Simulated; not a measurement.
**NaI: stiffness from a series of strains**

```xyz
2
Lattice="0.0000 3.2364 3.2364 3.2364 0.0000 3.2364 3.2364 3.2364 0.0000" Properties=species:S:1:pos:R:3 pbc="T T T"
Na    0.0000    0.0000    0.0000
I     3.2364    3.2364    3.2364
```

Atoms are numbered in the order listed.

The cell is COD entry 9008681, as deposited and not checked against the literature; nothing was relaxed.

No spin–orbit coupling, which matters for the heavy atoms here.

Computed with DFT, LDA, all-electron LAPW, scalar-relativistic.

Sampling and basis: a Γ-centred 8×8×8 k mesh, Fermi–Dirac smearing of 0.02 eV, basis error target 1 meV/atom, no spin polarisation.

The strain is applied along the Cartesian axes of the cell as listed (the other components stay zero). Fractional coordinates are held (clamped ions).

σ is the change of stress from the unstrained cell, whose pressure is -1.64 GPa (positive in compression); in σ tension is positive, so slopes are stress–strain coefficients at that pressure.

Only quantities that a quadratic follows smoothly over the whole series are listed; rougher ones are left out.

```
εxx = εyy  σzz (GPa)  σxx (GPa)
  -0.0200      -0.25      -0.74
  -0.0100      -0.12      -0.34
   0.0000       0.00       0.00
   0.0200       0.23       0.52
```

Question: Fit the series and read off the stiffness at zero strain.

Answer: Least-squares fits y = p0 + p1 x + p2 x² to the rows give σzz (GPa): p1 = 12, p2 = -27; σxx (GPa): p1 = 31.5, p2 = -280. So 2 C12 = 12 GPa and C11 + C12 = 31 GPa.

Question: One run, at εxx = εyy = 0.0100, is withheld. Predict its row.

Answer: The fits give 0.12, 0.29; the run gave 0.12, 0.29.

Cost: 5 timed runs behind this (inputs of 2 atoms) took 6.7 to 8.4 s of wall time each (median 8.1 s), on one thread of Arm Neoverse V2. Launch command: `dft run input.yaml --threads 1 --pin off --max-ram 3072MiB --backend cpu --events-out ev --progress --plain --runs-dir out`. The hosts were shared with other jobs. The program was a development build.
